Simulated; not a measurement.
# SrHg: trial inputs, part 2 of 2

Aim: change settings of a sound input for SrHg at random, sound and unsound, see how each run ends, and step back from each failure until it runs.

DFT PBE, scalar-relativistic, plane waves, PAW for the reference; the trials change it, as their inputs show. The steps go on from the part before.

These settings were drawn at random to show what each does; none of the numbers is a converged property of the crystal.

The input of step 2, to which the differences refer:

```yaml
crystal:
  lattice:
    - [3.96299693, 0.0, 0.0]
    - [0.0, 3.96299693, 0.0]
    - [0.0, 0.0, 3.96299693]
  atoms:
    - { symbol: Sr, position: [0.5, 0.5, 0.5] }
    - { symbol: Hg, position: [0.0, 0.0, 0.0] }
basis:
  ecutwfc: 420
kpoints:
  mp_grid: { grid: [4, 4, 4] }
hamiltonian:
  xc: pbe
scf:
  occupations: { method: gaussian, width: 0.1 }
output:
  forces: true
  stress: true
  eigenvalues: true
```

**7. Trial 5**

input.yaml reads:

```yaml
crystal:
  lattice:
    - [5.7156306194, 0.0, 0.0]
    - [0.0, 5.7156306194, 0.0]
    - [0.0, 0.0, 5.7156306194]
  atoms:
    - { symbol: Sr, position: [0.5, 0.5, 0.5], spin: -5.0 }
    - { symbol: Hg, position: [0.0, 0.0, 0.0] }
basis: {}
kpoints:
  mp_grid: { grid: [1, 1, 1], shift: [0.5, 0.5, 0.5] }
hamiltonian:
  xc: pbe
  pseudopotentials: { kind: nc }
scf:
  occupations: { method: gaussian, width: 0.1 }
  lower_state_search: "off"
  max_iter: 77
output:
  forces: true
  stress: true
  eigenvalues: true
  populations: true
magnetization:
  spin_polarized: true
```

Command:

```console
$ dft run input.yaml --threads 1 --pin off --max-ram 1331MiB --backend cpu --events-out ev --progress --plain --runs-dir out
```

Output, cut to the lines that bear on the results:

```text
Warning: RAYON_NUM_THREADS=1 ignored (pool sized by the plan → 1); use --threads N
[...]
Pseudopotentials: kind: nc
Pseudopotential: Sr, nc, valence charge 10, recommended cutoff 925.187132 eV (normal), Sr.nc.paw (PseudoDojo's, or run here from an input of PseudoDojo's: the run reads no file of this project's for it)
Pseudopotential: Hg, nc, valence charge 20, recommended cutoff 897.975746 eV (normal), Hg.nc.paw
Functional definition: PBE
[...]
Crystal: 2 atoms, lattice volume = 186.721 Å³
Basis set: ecut = 925.187132 eV, 11837 PW (Γ), exchange–correlation on 120×120×120 points (8 copies of the dense FFT grid, shifted against one another)
Bands: 22, of which v1, the nominal top of the filled ones, is band 15 counted from 1 (14 counted from 0)
Symmetry: 48 space group operations
Space group: Pm-3m (ITA 221), of the structure as read, at distance tolerance 5.7e-5 Å
[...]
Magnetization: -2.0000 μB (14.0000 up, 16.0000 down)
Absolute magnetization: 2.0327 μB (∫|ρ↑−ρ↓|)
Spin contamination: 0.0006 ħ² per cell (⟨S²⟩ above its minimum at these occupations)
Per-site moments (μB) at R_I (Å): [(-0.773693223854946, 2.0418260424575414), (-0.4834987850104472, 2.0418260424575414)]
Free energy (F): -5458.874811 eV
[...]
E sigma→0 (E₀):  -5458.836246 eV
Entropy (-TS):   -0.077131 eV (-38.566 meV/atom)
Fermi energy:    2.175377 eV
[...]
--- Forces (eV/Å), atoms counted from 1 ---
  atom   1  Sr     0.00000000    -0.00000000     0.00000000
  atom   2  Hg     0.00000000     0.00000000     0.00000000
[...]
--- Stress (GPa, compression-positive) ---
       -1.724318       0.000000      -0.000000
        0.000000      -1.724318       0.000000
       -0.000000       0.000000      -1.724318
  P = ⅓ Tr σ = -1.7243 GPa (-17.243 kbar)
--- Band table (eV) ---
[... band rows left out ...]
[...]
--- Löwdin populations: 2 sites ---
  site symbol       q [e]    m [muB]
     0     Sr      7.9999     0.0001
     1     Hg     19.9878     0.0025
  spilling = 0.067078 (of n_electrons = 30.000000)
```

Wall time 10 s (1 thread of an x86-64 CPU, shared host); peak memory 0.54 GiB.

The run converges in 15 SCF iterations on 1 irreducible k-points: pressure -1.72 GPa, no gap on the mesh, cell moment -2.00 μB.

**8. Trial 6**

input.yaml reads:

```yaml
crystal:
  lattice:
    - [3.96299693, 0.0, 0.0]
    - [0.0, 3.96299693, 0.0]
    - [0.0, 0.0, 3.96299693]
  atoms:
    - { symbol: Sr, position: [0.5, 0.5, 0.5] }
    - { symbol: Hg, position: [0.0, 0.0, 0.0] }
basis: {}
kpoints:
  mp_grid: { kspacing: 0.52 }
hamiltonian:
  xc: r2scan
scf:
  occupations: { method: fermi_dirac, width: 0.13 }
  algorithm: density_mixing
  max_iter: 79
output:
  forces: true
  stress: true
  eigenvalues: true
```

Command:

```console
$ dft run input.yaml --threads 1 --pin off --max-ram 1331MiB --backend cpu --events-out ev --progress --plain --runs-dir out
```

Output, cut to the lines that bear on the results:

```text
Warning: RAYON_NUM_THREADS=1 ignored (pool sized by the plan → 1); use --threads N
[...]
Pseudopotentials: kind: paw
Pseudopotential: Sr, paw, valence charge 10, recommended cutoff 500 eV (meta_gga), Sr.paw
Pseudopotential: Hg, paw, valence charge 20, recommended cutoff 500 eV (meta_gga), Hg.paw
Functional definition: r2SCAN
[...]
Crystal: 2 atoms, lattice volume = 62.240 Å³
Basis set: ecut = 500 eV, 1575 PW (Γ), exchange–correlation on 120×120×120 points (64 copies of the dense FFT grid, shifted against one another)
Bands: 19, of which v1, the nominal top of the filled ones, is band 15 counted from 1 (14 counted from 0)
Symmetry: 48 space group operations
Space group: Pm-3m (ITA 221), of the structure as read, at distance tolerance 4.0e-5 Å
k-points: 10 of 64
[...]
SCF iter   1: F=—  HF=-17384.034065 eV  |F-HF|=—  |Δ(HF+E_count)|=         —  Δρ=5.86e-3  dr2=3.48e-2  dr2_τ=6.14e-3  ethr=1.77e-3  ⟨swp⟩=6.2  Hψ=998  notcnv=0
[...]
SCF iter   6: F=-17384.081632 eV  HF=-17384.081632 eV  |F-HF|=9.31e-8  |Δ(HF+E_count)|=   2.86e-6  Δρ=1.01e-5  dr2=5.33e-8  dr2_τ=6.75e-9  ethr=3.33e-10  ⟨swp⟩=6.7  Hψ=1133  notcnv=0
[...]
SCF converged after 6 iterations
Free energy (F): -17384.081632 eV
[...]
E sigma→0 (E₀):  -17384.044191 eV
Entropy (-TS):   -0.074884 eV (-37.442 meV/atom)
Fermi energy:    10.697973 eV
[...]
--- Forces (eV/Å), atoms counted from 1 ---
  atom   1  Sr    -0.00000000     0.00000000     0.00000000
  atom   2  Hg    -0.00000000     0.00000000    -0.00000000
[...]
--- Stress (GPa, compression-positive) ---
        0.460841      -0.000000       0.000000
        0.000000       0.460841       0.000000
        0.000000       0.000000       0.460841
  P = ⅓ Tr σ = 0.4608 GPa (4.608 kbar)
--- Band table (eV; the first three rows and the last of 10) ---
  k-point 0: bands = ["-107.2911", "-55.0805", "-55.0805", "-55.0805", "-26.7554", "-8.0713", "-8.0713", "-8.0713", "2.6889", "2.6889", "3.0405", "3.0405", "3.0405", "3.3148", "12.3422", "12.3422", "14.7203", "14.7203", "14.7203"]
[...]
```

It took 5.2 s on 1 thread of an x86-64 CPU, shared host; peak memory 0.42 GiB.

The run converges in 6 SCF iterations on 10 irreducible k-points: pressure 0.46 GPa, no gap on the mesh.

**9. Trial 7**

Edit input.yaml of step 2 so:

```diff
@@ -10,2 +10,3 @@
   ecutwfc: 420
+  ecutrho_ratio: 8
 kpoints:
@@ -15,3 +16,3 @@
 scf:
-  occupations: { method: gaussian, width: 0.1 }
+  occupations: { method: gaussian }
 output:
@@ -20 +21,3 @@
   eigenvalues: true
+magnetization:
+  spin_polarized: true
```

Command:

```console
$ dft run input.yaml --threads 1 --pin off --max-ram 1331MiB --backend cpu --events-out ev --progress --plain --runs-dir out
```

Output, cut to the lines that bear on the results:

```text
Warning: RAYON_NUM_THREADS=1 ignored (pool sized by the plan → 1); use --threads N
[...]
Pseudopotentials: kind: paw
Pseudopotential: Sr, paw, valence charge 10, recommended cutoff 420 eV (normal), Sr.paw
Pseudopotential: Hg, paw, valence charge 20, recommended cutoff 420 eV (normal), Hg.paw
Functional definition: PBE
[...]
Crystal: 2 atoms, lattice volume = 62.240 Å³
Basis set: ecut = 420 eV, 1213 PW (Γ), exchange–correlation on 80×80×80 points (8 copies of the dense FFT grid, shifted against one another)
Bands: 19, of which v1, the nominal top of the filled ones, is band 15 counted from 1 (14 counted from 0)
Symmetry: 48 space group operations
Space group: Pm-3m (ITA 221), of the structure as read, at distance tolerance 4.0e-5 Å
k-points: 10 of 64
[...]
Magnetization: 0.0000 μB (15.0000 up, 15.0000 down)
Absolute magnetization: 0.0000 μB (∫|ρ↑−ρ↓|)
Spin contamination: 0.0000 ħ² per cell (⟨S²⟩ above its minimum at these occupations)
Per-site moments (μB) at R_I (Å): [(0.0, 1.415723106806143), (0.0, 1.415723106806143)]
Free energy (F): -17358.702584 eV
[...]
E sigma→0 (E₀):  -17358.698773 eV
Entropy (-TS):   -0.007623 eV (-3.811 meV/atom)
Fermi energy:    10.540251 eV
[...]
--- Forces (eV/Å), atoms counted from 1 ---
  atom   1  Sr    -0.00000000     0.00000000     0.00000000
  atom   2  Hg    -0.00000000    -0.00000000    -0.00000000
[...]
--- Stress (GPa, compression-positive) ---
        1.593607       0.000000       0.000000
       -0.000000       1.593607       0.000000
        0.000000       0.000000       1.593607
  P = ⅓ Tr σ = 1.5936 GPa (15.936 kbar)
--- Band table (eV; the first three rows and the last of 20) ---
  k-point 0 ↑: bands = ["-104.7896", "-53.2053", "-53.2053", "-53.2053", "-25.3429", "-7.2784", "-7.2784", "-7.2784", "3.1285", "3.1285", "3.4574", "3.4574", "3.4574", "3.6910", "12.0651", "12.0651", "14.5779", "14.5779", "14.5779"]
[...]
```

Run time: 4 s. Hardware: 1 thread of an x86-64 CPU, shared host; peak memory 0.36 GiB.

The run converges in 11 SCF iterations on 10 irreducible k-points: energy 0.01 meV per atom above the reference, pressure 1.59 GPa, no gap on the mesh, cell moment 0.00 μB. It warns that no starting moments were given; that the state wasn't tested for a lower one.

**10. Summary of the trials**

This closing draws on all 2 parts.

| trial | keys drawn | first outcome | set back | last run, energy against the reference (per atom) | its CPU time |
| --- | --- | --- | --- | --- | --- |
| 1 | the charge, the wavefunction cutoff, the k-points, the outputs asked, the solver, the functional | converged | none | n/a | 2.8 s |
| 2 | the wavefunction cutoff, the outputs asked | converged | none | 2.24 meV | 2 s |
| 3 | the k-points, the occupations | converged | none | 830 meV | 1.2 s |
| 4 | the band count, the mixing, the functional | converged | none | n/a | 2.8 s |
| 5 | the structure, the k-points, the potentials, the spin settings | converged | none | n/a | 9.8 s |
| 6 | the wavefunction cutoff, the k-points, the occupations, the solver, the functional | converged | none | n/a | 5.1 s |
| 7 | the occupations, the density cutoff, the spin settings | converged | none | 0.01 meV | 4 s |

Of the 7 drawn inputs in this table 7 converged at once. Energies (at zero smearing) are compared only where functional, U, dispersion, potentials, charge, fields and number of atoms are the reference's. These settings were drawn at random to show what each does; none of the numbers is a converged property of the crystal.
